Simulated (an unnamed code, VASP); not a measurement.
One calculation of Li, two programs

```
Li
1.0
    -1.75465    1.75465    1.75465
     1.75465   -1.75465    1.75465
     1.75465    1.75465   -1.75465
Li
1
Direct
  0.00000 0.00000 0.00000
```

Alike in both runs: task relaxation of cell and atoms; functional revPBE; dispersion D3(BJ); k mesh 11 × 11 × 11; occupations fermi-dirac, width 0.05 eV; no spin polarisation.

```csv
,VASP,unnamed code
version,VASP 6.6.1,unnamed code
potentials or method,"VASP PAW PBE potentials, release 64 (Li_sv)",unnamed-code PAW
plane-wave cutoff (eV),600,420
valence electrons in the cell,3,3
```

```tsv
	VASP	unnamed code	unnamed code less VASP
relaxed volume (Å³/atom)	17.07	17.37	+0.301
relaxed cell length with the largest relative difference (Å)	2.809	2.826	+0.0164
energy change over the relaxation (meV/atom)	-44	-38	+5.9
```

Caveats: the volume moved by over 15 %; the cutoff is under 1.25 times the usual one of these potentials, so pressure, stress and relaxed cells hold a basis-set (Pulay) error (VASP); the PAW data sets were made with another functional, which shifts forces and pressure a little (VASP); the volume moved by -21 % from the deposited cell, more than functionals usually miss (VASP); pairwise dispersion overbinds metals, which lowers pressure and volume (VASP); the potentials were made for another functional, which shifts forces and pressure (unnamed code); the plane-wave basis is chosen anew once the cell has moved, so the energies of steps on either side of that aren't comparable (unnamed code).

Cost of the runs:

- unnamed code: 2.6 s of wall time on 2 threads of an Intel Xeon at 2.7 GHz, started by `dft run input.yaml --threads 2 --pin off --max-ram 5632MiB --backend cpu --events-out ev --progress --plain --runs-dir out`.

Each run was timed once on a shared host, so it is rough. The unnamed code's time covers its whole relaxation, of 6 steps. The unnamed code was a development build. These times show the scale of the cost.
